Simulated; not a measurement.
# KCl with Se replacing Cl, one structure, two calculations

Cell: a supercell of KCl (rock salt type, Fm-3m) built from a structure deposited in the COD, with the ions relaxed around the defect (PBE).

Space group Fm-3m (No. 225); a = 18.8788 Å.

```
site  Wyckoff  site symmetry       x       y       z
  K1      32f            .3m  0.3343  0.8343  0.8343
  K2      24e           4m.m  0.5000  0.0000  0.8358
  K6      48h           m.m2  0.8337  0.1663  0.0000
 K27       4a           m-3m  0.0000  0.5000  0.5000
  Se       4b           m-3m  0.5000  0.0000  0.0000
Cl29      48i           m.m2  0.6698  0.1698  0.0000
Cl32      32f            .3m  0.8332  0.1668  0.1668
Cl42      24e           4m.m  0.0000  0.5000  0.3346
```

One atom of each set is listed; the run and its k-mesh use a cell of 54 atoms with edges of 13.35, 13.35, 13.35 Å.

First run. The numbers come from a DFT calculation (PBE, plane waves and PAW, scalar-relativistic, 420 eV cutoff, Γ-centred 2×2×2 k-points, Fermi–Dirac smearing 0.01 eV, cell charge -1).

```json
{"site": "K1", "V_zz (10²¹ V/m²)": "0.11", "η": "0.00"}
{"site": "K2", "V_zz (10²¹ V/m²)": "-1.82", "η": "0.00"}
{"site": "K6", "V_zz (10²¹ V/m²)": "0.27", "η": "0.98"}
{"site": "Se", "V_zz (10²¹ V/m²)": "0.00", "η": "–"}
{"site": "Cl29", "V_zz (10²¹ V/m²)": "-0.75", "η": "0.13"}
{"site": "Cl32", "V_zz (10²¹ V/m²)": "0.14", "η": "0.00"}
{"site": "Cl42", "V_zz (10²¹ V/m²)": "-0.17", "η": "0.00"}
```

Second run. The same atoms and settings, except that the functional is r2SCAN and the cutoff is 500 eV.

Question: Given the first result, estimate the second.

Answer: 

```
site   V_zz     η  change of V_zz
  K1   0.12  0.00           +0.01
  K2  -1.95  0.00           -0.13
  K6   0.28  0.95           +0.01
  Se   0.00     –            0.00
Cl29  -0.77  0.05           -0.02
Cl32   0.14  0.00            0.00
Cl42  -0.14  0.00           +0.03
```

The largest change of V_zz is on K2, from -1.82 to -1.95. In per cent, |V_zz| changes by +7 on K, +2 on Cl (all sites that start above 0.5). Other sites without a gradient aren't listed.

The defect repeats with the cell of 54 atoms, so it feels its images: sites between two images don't show the values beside a lone defect, and zeros or small values of η there can come from the images' arrangement. The relaxation keeps the site symmetry m-3m of the start, so the impurity can't leave its site; a start off the site could end lower. A uniform background compensates the cell's charge.

Run times: two timed runs behind this (inputs of 54 atoms) needed 97 s of wall time each, on 4 threads of Arm Neoverse V2. Launch command: `dft run input.yaml --threads 4 --pin off --max-ram 8192MiB --backend cpu --events-out ev --progress --plain --runs-dir out`. The hosts were shared with other jobs. The program was a development build.
